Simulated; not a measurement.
Polymorphs of ZnCdSe2

Theory: DFT PBE, scalar-relativistic, plane waves, PAW. All cells share a 420 eV cutoff and Γ-centred k meshes spaced at most 0.3 Å⁻¹ (0.19 for metals, 2π included).

These are static lattice energies at zero pressure. The comparison covers the computed candidates alone. The k mesh leaves about 4 meV/atom of noise in metals. No run is spin-polarised.

| # | started from | space group | atoms | V (Å³/atom) | ΔE (meV/atom) | gap on mesh (eV) |
| --- | --- | --- | --- | --- | --- | --- |
| 1 | database cell | P-4m2 (No. 115) | 4 | 26.5 | 0 | 0.70 |
| 2 | database cell | R3m (No. 160) | 4 | 26.6 | 11 | 0.61 |
| 3 | database cell | P3m1 (No. 156) | 4 | 26.6 | 15 | 0.63 |
| 4 | sites of a reported LiRhO2 cell | R-3m (No. 166) | 4 | 21.4 | 225 | 0.00 |
| 5 | sites of a reported LiNbO2 cell | P6_3/mmc (No. 194) | 8 | 21.9 | 335 | 0.00 |

The lowest structure: Space group P-4m2 (No. 115), tetragonal, a = 4.196 Å, c = 6.020 Å. Zn has 4 Se at 2.50 Å; around Cd lie 4 Se at 2.67 Å; around Se lie 2 Zn at 2.50 Å and 2 Cd at 2.67 Å. Its energy against the elements is -0.657 eV/atom. The zero of energy is the lowest elemental structures computed at the same level; no fitted shifts are applied.

Space group P-4m2 (No. 115). a = 4.196 Å, b = 4.196 Å, c = 6.020 Å, α = 90.00°, β = 90.00°, γ = 90.00°
| atom | site | symmetry | x | y | z |
| --- | --- | --- | --- | --- | --- |
| Zn | 1c | -4m2 | 0.5000 | 0.5000 | 0.5000 |
| Cd | 1a | -4m2 | 0.0000 | 0.0000 | 0.0000 |
| Se | 2g | 2mm. | 0.0000 | 0.5000 | 0.7270 |

The second: Space group R3m (No. 160), trigonal, a = 4.208 Å, c = 20.786 Å. Around Zn lie 4 Se at 2.47–2.54 Å; around Cd lie 4 Se at 2.64–2.67 Å; Se on Wyckoff site a (1 atom of the primitive cell) has 3 Zn at 2.54 Å and 1 Cd at 2.67 Å; Se on Wyckoff site a (1 atom of the primitive cell) is coordinated by 1 Zn at 2.47 Å and 3 Cd at 2.64 Å.

Which structure would take over first under pressure, if all were incompressible?

Number 4, R-3m (No. 166), has the least ΔE/ΔV: 225 meV/atom over 26.50 − 21.42 Å³/atom, about 7.1 GPa. This crude estimate ignores compression.

Timing: 12 of the runs behind this (inputs of 2 to 8 atoms) needed 9.8 s to 2.8 min of wall time each (median 48 s), on 1 to 4 threads of Arm Neoverse V1 or Arm Neoverse V2 (where recorded). Launch command of the longest: `dft run input.yaml --threads 1 --pin off --max-ram 2560MiB --backend cpu --events-out ev --progress --plain --runs-dir out`. Some hosts were shared, so the times are rough. The program was a development build.
